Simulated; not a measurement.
Input of a run:

input.yaml

```yaml
crystal:
  lattice:
    - [-3.1284650614, 3.1284650614, 3.1284650614]
    - [3.1284650614, -3.1284650614, 3.1284650614]
    - [3.1284650614, 3.1284650614, -3.1284650614]
  atoms:
    - { symbol: Cs, position: [0.0, 0.0, 0.0] }
hamiltonian:
  xc: pbesol
  pseudopotentials: { kind: paw }
kpoints:
  mp_grid: { grid: [6, 6, 6] }
scf:
  occupations: { method: fermi_dirac, width: 0.05 }
output:
  forces: true
  stress: true
  eigenvalues: true
relax:
  f_tol: 0.01
  max_steps: 40
  cell: { stress_tol: 0.05, p_target: 30.0 }
```

Potentials or basis: built-in PAW.

Launch:

```bash
$ dft run input.yaml --threads 2 --pin off --max-ram 5632MiB --backend cpu --events-out ev --progress --plain --runs-dir out
```

(1) Predict the space group after relaxing (to 0.05 Å).

(2) Predict the band gap on the k mesh.

(3) Estimate the relaxed volume.

Answers

(1) Im-3m (No. 229).

(2) none (metal or under the smearing width).

(3) 24.83 Å³/atom.

Caveat: the volume moved by over 15 %; the PAW data sets come from PBE, with cores solved anew for the run's functional, which leaves a small shift of forces and pressure.

The PBEsol cell relaxation behind this took 11 s on 2 threads of Arm Neoverse V1, with a peak memory of 0.35 GiB. The host was shared, so the time is rough. The program was a development build.
